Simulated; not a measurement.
Crystal: ZnCdSe2.

```
Cd Se Zn
1.0
     4.15045    0.00000    0.00000
     0.00000    4.15045    0.00000
     0.00000    0.00000    5.96197
Cd Se Zn
1 2 1
Cartesian
  0.0000 0.0000 0.0000
  2.0752 0.0000 1.6331
  0.0000 2.0752 4.3289
  2.0752 2.0752 2.9810
```

The cell comes from a database or a generator and needn't be the stable form of this composition.

Base run:

- Program: an electronic-structure code
- Functional: LDA
- Potentials or basis: built-in PAW
- Cutoff: 420 eV (not typed: the program's choice for these potentials)
- k mesh: 7 × 7 × 5
- Occupations: fermi-dirac, width 0.05 eV
- Spin: no spin polarisation

Its results: band gap on the k mesh 0.52 eV, direct; pressure -3.3 GPa; largest force 0.066 eV/Å.

**Question.** The run is repeated on the same cell with these changes: functional from LDA to PBE. What comes out?

**Answer.** Band gap on the k mesh 0.78 eV, direct; pressure 1.7 GPa; largest force 0.034 eV/Å.

PBE binds less tightly than LDA, so the same cell stands under more pressure.

Caveats: the PAW data sets come from PBE, with cores solved anew for the run's functional, which leaves a small shift of forces and pressure (some runs).

Wall times with 4 atoms in the input: PBE band structure, 23 s; LDA band structure, 31 s. They ran on one thread of Intel Xeon at 2.3 GHz. This isn't a like-for-like benchmark. The hosts were shared, so the times are rough. The program was a development build.
